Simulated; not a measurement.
# NbAl3 (I4/mmm): single point with r2SCAN0

Aim: the single point of NbAl3 with r2SCAN0.

Everything below comes from runs of the program. Logs are shortened: lines on timing, memory, paths and dates and some standing lists are left out, and cuts for length are marked.

## (1) The structure

Symmetry: I4/mmm, No. 139, tetragonal system. The conventional cell has a = 3.834 Å, b = 3.834 Å, c = 8.585 Å, α = 90.00°, β = 90.00°, γ = 90.00°. Around Nb (site symmetry 4/mmm) lie 12 Al at 2.71 to 2.88 Å. Around Al (site symmetry -4m2) lie 8 Al at 2.71 to 2.88 Å and 4 Nb at 2.88 Å. Around Al (site symmetry 4/mmm) lie 4 Nb at 2.71 Å and 8 Al at 2.88 Å.

The cell comes from a database or a generator and needn't be the stable form of this composition.

## (2) Single point, r2SCAN0

Input file input.yaml:

```yaml
crystal:
  lattice:
    - [-1.9169829227, 1.9169829227, 4.2924503537]
    - [1.9169829227, -1.9169829227, 4.2924503537]
    - [1.9169829227, 1.9169829227, -4.2924503537]
  atoms:
    - { symbol: Nb, position: [0.0, 0.0, 0.0] }
    - { symbol: Al, position: [0.25, 0.75, 0.5] }
    - { symbol: Al, position: [0.75, 0.25, 0.5] }
    - { symbol: Al, position: [0.5, 0.5, 0.0] }
hamiltonian:
  xc: r2scan0
  pseudopotentials: { kind: paw }
kpoints:
  mp_grid: { grid: [5, 5, 5] }
scf:
  occupations: { method: fermi_dirac, width: 0.05 }
output:
  forces: true
  stress: true
  eigenvalues: true
```

Potentials or basis: built-in PAW.

Launch:

```bash
$ dft run input.yaml --threads 2 --pin off --max-ram 5632MiB --backend cpu --events-out ev --progress --plain --runs-dir out
```

What it wrote:

```text
Warning: output.stress: scf.convergence.dr2_threshold = 1e-7 eV (the SCF's general default) is looser than the 4e-10 eV advised for a printed stress (1e-10 eV for each atom of the cell: 4). What an SCF threshold leaves in a stress goes as its square root, and in the free energy as the threshold itself, and one threshold admits the most on a small cell: of the crystals measured, under no hybrid functional and no lock of the moments, on runs that ended without the residual-converged pass, on stresses that held no estimate of that error, the worst erred by over 100 MPa in a component at 1e-7 eV an atom and by under 5 at 1e-10. Set scf.convergence.dr2_threshold to 4e-10 eV or tighter. The threshold is an SCF's pass mark: one that does not reach it within its budget of iterations ends unconverged, or closes short of it on a stop that the run arms, and scf.convergence.dr2_threshold's page says what that costs each kind of run
Warning: output.stress: scf.exx.energy_threshold = 1e-6 eV is looser than the 4e-8 eV advised for a stress under a hybrid functional (1e-8 eV for each atom of the cell: 4). Every SCF of the exchange loop can meet its threshold on dr2 while the loop round them stops early: no threshold on dr2 bounds what that leaves in the stress. Set scf.exx.energy_threshold to 4e-8 eV or tighter. The threshold is the loop's pass mark: a loop that does not reach it within its budget of cycles ends unconverged, and scf.exx.energy_threshold's page has the law
Warning: RAYON_NUM_THREADS=2 ignored (pool sized by the plan → 2); use --threads N
Engine: dft, aarch64-unknown-linux-gnu
Pseudopotentials: kind: paw
Pseudopotential: Nb, paw, valence charge 13, recommended cutoff 500 eV (meta_gga), Nb.paw
Pseudopotential: Al, paw, valence charge 3, recommended cutoff 500 eV (meta_gga), Al.paw
Functional definition: r2SCAN0
  parameter a = 0.25
  parameter k0 = 0.174
  parameter k1 = 0.065
  parameter a1 = 4.9479
  exchange = (1 - a)*r2scan_x(k0 = k0, k1 = k1, a1 = a1) + a*exact_x
  correlation = r2scan_c
Crystal: 4 atoms, lattice volume = 63.096 Å³
Basis set: ecut = 500 eV, 1579 PW (Γ), exchange–correlation on 160×160×160 points (64 copies of the dense FFT grid, shifted against one another)
Bands: 15, of which v1, the nominal top of the filled ones, is band 11 counted from 1 (10 counted from 0)
Symmetry: 16 space group operations
Space group: I4/mmm (ITA 139), of the structure as read, at distance tolerance 4.0e-5 Å
k-points: 18 of 125
Non-local potential: Nb, projectors of the file, l = 0: 3, l = 1: 2, l = 2: 2, l = 3: 1
Non-local potential: Al, projectors of the file, l = 0: 2, l = 1: 2, l = 2: 1
PAW form: soft (Blöchl's): semilocal exchange-correlation on the pseudo side does not see the compensation charge
PAW frozen core: Nb, regenerated for the run's functional, and the local potential with it (the file was generated under x = pbe(κ = 0.804, μ = 0.2195149727645171), c = pbe(β = 0.06672455060314922))
PAW frozen core: Al, regenerated for the run's functional, and the local potential with it (the file was generated under x = pbe(κ = 0.804, μ = 0.2195149727645171), c = pbe(β = 0.06672455060314922))
PAW one-centre angular grid: Nb, 590 points (default); XC on 160 Gauss nodes
PAW one-centre angular grid: Al, 302 points (default); XC on 160 Gauss nodes
Initial density: superposition of atomic densities (neutral atoms: chi_scale 0, normalization atom), corrected by the library's trained network
Initial wavefunctions: pseudopotential atomic-orbital guess
[... 34 lines left out ...]
preconditioner: auto → Kerker (q_TF=auto, 2.289 Å⁻¹)  [metal: Δε(μ)=0.295 eV  Ē_g=7.910 eV  σ=0.050 eV  W_gap=0.50  n_scr=10 (ndim 8)  ℏωp=17.5 eV  f_vac=0.000  D(μ)=0.32/eV (n_scr^D=0)]
SCF iter   2: F=—  HF=-6185.487401 eV  |F-HF|=—  |Δ(HF+E_count)|=   1.97e-7  Δρ=2.19e-5  dr2=7.35e-6  dr2_τ=8.07e-9  ethr=4.59e-9  ⟨swp⟩=3.0  Hψ=515  notcnv=0
SCF iter   3: F=—  HF=-6185.487519 eV  |F-HF|=—  |Δ(HF+E_count)|=   1.17e-4  Δρ=2.29e-5  dr2=3.77e-7  dr2_τ=1.39e-8  ethr=7.57e-10  ⟨swp⟩=4.4  Hψ=876  notcnv=0
SCF iter   4: F=—  HF=-6185.487518 eV  |F-HF|=—  |Δ(HF+E_count)|=   1.03e-7  Δρ=3.30e-6  dr2=1.19e-7  dr2_τ=6.63e-10  ethr=7.57e-10  ⟨swp⟩=3.0  Hψ=647  notcnv=0
SCF iter   5: F=—  HF=-6185.487519 eV  |F-HF|=—  |Δ(HF+E_count)|=   7.01e-7  Δρ=7.17e-6  dr2=3.52e-8  dr2_τ=1.09e-9  ethr=2.01e-11  ⟨swp⟩=5.2  Hψ=1035  notcnv=0
SCF iter   6: F=-6185.487519 eV  HF=-6185.487519 eV  |F-HF|=3.09e-11  |Δ(HF+E_count)|=   1.11e-8  Δρ=4.36e-7  dr2=1.30e-9  dr2_τ=4.79e-12  ethr=2.01e-11  ⟨swp⟩=4.1  Hψ=720  notcnv=0
SCF 3 converged in 6 iterations: F = -6185.487519 eV  dr2 = 1.30e-9
  Residual-converged pass: ⟨swp⟩=2.9  Hψ=524  notcnv=0  max |occ|·‖R‖ = 2.4e-6 eV (tolerance 2.4e-6 eV)  dr2=1.30e-9  dr2_τ=4.44e-12  dr2_onsite=1.37e-12  max |Δocc| = 3.0e-13
hybrid outer 2: dexx = +7.227e-7 eV, tail = 4.89e-9 eV, Δε = 1.65e-3 eV (about 4.19e-5 eV left of the loop's levels)
hybrid SCF converged: 2 outer / 15 inner (+9 warm-up), last move |dexx| = 7.23e-7 eV, tail = 4.89e-9 eV
Stability not checked: this state was not tested for a lower state beside it, because the functional holds exact exchange (a hybrid, or Hartree-Fock), whose exchange loop this test does not read (fock_operator; see scf.lower_state_search)
Free energy (F): -6185.487519 eV
Frozen-core exchange: fock
Harris-Foulkes:  -6185.487519 eV  (|F-HF|=3.09e-11)
Internal energy: -6185.485223 eV  (E = F + TS)
E sigma→0 (E₀):  -6185.486371 eV
Entropy (-TS):   -0.002296 eV (-0.574 meV/atom)
Fermi energy:    11.412067 eV
--- Per-component energies (eV) ---
  E_band       = -143.652289
  E_kinetic    = 466.010673
  E_local      = -1107.100390  (includes V_loc(G=0)·N_el)
  E_nonlocal   = 147.885918
  E_hartree    = 407.888470
  E_xc         = -219.684699
  E_vxc        = -254.145848  (∫ρ·V_xc dr)
  E_exx        = -56.079192  (= α·E_x^exact, valence–valence)
  E_paw        = -4514.362877  (= ΣΔE_a)
  E_vpaw       = -111.990356  (= ΣTr[D̂ρ^β])
  E_aug_tail   = 0.000002  (compensation charges beyond the density's cutoff)
  E_vtau       = 12.069159  (kinetic-family band-sum trace: ∫τ·v_τ [+ j·A + Jᵃ·Aᵃ] dr)
  E_ewald      = -1309.264414
  E_core_change = -0.778713  (= ΣΔE_core)
  E_smearing   = -0.002296  (= −TS)
  E_closure    = -0.000001  (closes the sum)
  Σ components = -6185.487519   (vs F -6185.487519, Δ=-9.09e-13)
--- Forces (eV/Å), atoms counted from 1 ---
  atom   1  Nb    -0.00000000     0.00000000    -0.00000000
  atom   2  Al    -0.00000000    -0.00000000     0.00000000
  atom   3  Al     0.00000000     0.00000000    -0.00000000
  atom   4  Al     0.00000000     0.00000000    -0.00000000
  max |Σ_I F_I| component: 1.73e-18 eV/Å
--- Stress (GPa, compression-positive) ---
       -1.697364       0.000000      -0.000000
        0.000000      -1.697364       0.000000
       -0.000000       0.000000      -2.062018
  P = ⅓ Tr σ = -1.8189 GPa (-18.189 kbar)
--- Band table (eV; the first three rows and the last of 18) ---
  k-point 0: bands = ["-48.6094", "-22.9018", "-22.9018", "-22.7860", "-1.3109", "6.5400", "7.5318", "8.0563", "8.3597", "8.3597", "10.9859", "13.4979", "13.4979", "14.0978", "14.1698"]
  k-point 1: bands = ["-48.6064", "-22.9344", "-22.9326", "-22.7821", "-0.3122", "6.4370", "6.6494", "7.3090", "7.7283", "8.3145", "9.3326", "13.6629", "14.2244", "14.5346", "16.0644"]
  k-point 2: bands = ["-48.6019", "-22.9820", "-22.9809", "-22.7735", "2.2413", "5.0755", "5.4221", "6.1036", "7.5807", "8.0857", "8.5936", "13.2461", "14.6271", "14.6758", "15.3746"]
  k-point 17: bands = ["-48.6080", "-22.9355", "-22.8985", "-22.7902", "1.1407", "2.0147", "5.8387", "8.9364", "9.0270", "10.1994", "10.8992", "12.1253", "12.5084", "16.0281", "17.0636"]
```

It took 42 s on 2 threads of Arm Neoverse V1, shared host; peak memory 1.7 GiB.

Results:

| Quantity | Value |
| --- | --- |
| Free energy | -6185.4875 eV |
| Pressure | -1.8 GPa |
| Band gap on the k mesh | none (metal or under the smearing width) |

Levels at points of the mesh, in eV from the Fermi level:
| k point | band 9 | band 10 | band 11 | band 12 | band 13 | band 14 |
| --- | --- | --- | --- | --- | --- | --- |
| (0.00, 0.00, 0.00) | -3.05 | -3.05 | -0.43 | 2.09 | 2.09 | 2.69 |

Caveat: the k mesh is coarse (spacing up to 0.46 Å⁻¹), so the values aren't converged, least of all with exact exchange; the PAW data sets come from PBE, with cores solved anew for the run's functional, which leaves a small shift of forces and pressure; the thresholds are loose for stress.
